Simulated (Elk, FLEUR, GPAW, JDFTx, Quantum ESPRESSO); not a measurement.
C: energy against volume and a worked fit

The structure is cubic, space group Fd-3m (No. 227). The conventional cell has a = 3.567 Å, b = 3.567 Å, c = 3.567 Å, α = 90.00°, β = 90.00°, γ = 90.00°. C (site symmetry -43m) has 4 C at 1.54 Å as nearest neighbours.

The cell was scaled at fixed shape and fractions and run with Quantum ESPRESSO, PseudoDojo 0.4.1 SR LDA standard, cutoff 1116 eV; LDA, k mesh 13 × 13 × 13 on the cell of 2 atoms, fermi-dirac occupations of 0.05 eV, no spin polarisation, no spin-orbit coupling. Energies are those that the program minimises, any entropy of the smearing included.

```csv
V (Å³/atom),energy over the lowest row (meV/atom)
5.3315,11.16
5.4450,?
5.5584,0.00
5.6718,4.68
5.7853,15.38
5.8987,31.55
6.0122,52.69
```

**Question.** Fit the third-order Birch-Murnaghan form, give V0, B0 and B′, and predict the energy left open.

**Answer.** With y = (V0/V)^(2/3), E = E0 + (9 V0 B0/16) [(y - 1)³ B′ + (y - 1)² (6 - 4y)]. Least squares through the rows shown give V0 = 5.5333 Å³/atom, E0 = -0.17 meV, B0 = 465.5 GPa (1 eV/Å³ = 160.218 GPa) and B′ = 3.69, with a largest miss of 0.01 meV. At V = 5.4450 the form with these constants gives 1.93 meV; the run gave 1.94 meV an atom. Other set-ups at this level, from all their volumes (Å³/atom, GPa): Elk, all-electron APW+lo, large basis: V0 5.510, B0 467.8; FLEUR, all-electron, FLAPW: V0 5.506, B0 468.2; GPAW, the program's PAW data sets (release 1.2.1) made for this functional: V0 5.513, B0 467.7; JDFTx, PseudoDojo-SR-LDA-0.4.1-standard: V0 5.533, B0 465.3. Measured volume: 5.672 Å³/atom at 293.15 K (COD entry, doi:10.1021/ja01156a043), so the fit lies -2.4 % from it. Measured modulus: 443 GPa (arxiv:1701.05631), so the fit lies +5.1 % from it. The runs are for a static lattice.

Diamond's very high bulk modulus comes from its dense network of short, directional sp³ σ bonds. Carbon has no p electrons in its core, so the valence orbitals can approach closely and overlap strongly. The positive B′ reflects the stiffening of these bonds as they shorten.

The smaller volume and higher modulus relative to experiment fit the usual LDA overbinding. Part of both gaps is probably vibrational, however, since zero-point motion is substantial for so light an atom in so stiff a lattice, and it expands and softens the crystal.

The two programs using PseudoDojo data agree almost exactly, at 5.5333 and 5.533 Å³/atom, while the all-electron codes give 5.510 and 5.506. This suggests that the offset stems from the pseudopotential rather than the program or the fit. As it moves the volume towards the measured one, the slightly better agreement is a partial cancellation of errors, not a better description of the bonding. The successful prediction of the open energy supports interpolation near equilibrium, not extrapolation to strong compression.

Wall times with 2 atoms in the input, where recorded: LDA equation of state in Quantum ESPRESSO, 51 s on one thread of Intel Xeon Platinum 8488C (Sapphire Rapids). Each time covers all that its run computed. The hosts were shared with other jobs. Quantum ESPRESSO was version 7.5.
